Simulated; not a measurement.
Crystal: NaBi.

```
CELL_PARAMETERS angstrom
3.40520 0.00000 0.00000
0.00000 3.40520 0.00000
0.00000 0.00000 4.86714
ATOMIC_POSITIONS crystal
Bi 0.00000 0.00000 0.00000
Na 0.50000 0.50000 0.50000
```

The cell is a database's computed one.

| Property | Result |
| --- | --- |
| Program | unnamed code |
| Task | relaxation of cell and atoms |
| Functional | PBEsol |
| Dispersion | D4 |
| Potentials or basis | all-electron LAPW, scalar-relativistic |
| Basis error allowed | 0.001 eV/atom |
| k mesh | 8 × 8 × 6 |
| Occupations | fermi-dirac, width 0.05 eV |
| Spin | no spin polarisation |

At the start: volume 28.22 Å³/atom.

How do energy, volume and symmetry change on relaxing?

Over 5 steps the energy falls by 5.1 meV/atom and the volume is 27.04 Å³/atom (-4.2 %); space group P4/mmm (No. 123, to 0.05 Å).

The path:
```csv
step,energy change (eV),largest force (eV/Å),volume (Å³)
1,0.0000,0.0000,56.44
2,-0.0094,0.0000,54.63
3,-0.0101,0.0000,54.08
4,-0.0101,0.0000,54.08
5,-0.0101,0.0000,54.08
```

Final structure:
```
Bi Na
1.0
     3.36190    0.00000    0.00000
     0.00000    3.36190    0.00000
     0.00000    0.00000    4.78496
Bi Na
1 1
Direct
  0.00000 0.00000 0.00000
  0.50000 0.50000 0.50000
```

Run time: the PBEsol+D4 cell relaxation behind this (2 atoms in its input) took 38 s of wall time on one thread of Arm Neoverse V2, with a peak memory of 0.37 GiB. Command: `dft run input.yaml --threads 1 --pin off --max-ram 3072MiB --backend cpu --events-out ev --progress --plain --runs-dir out`. The host was shared, and the program was a development build.
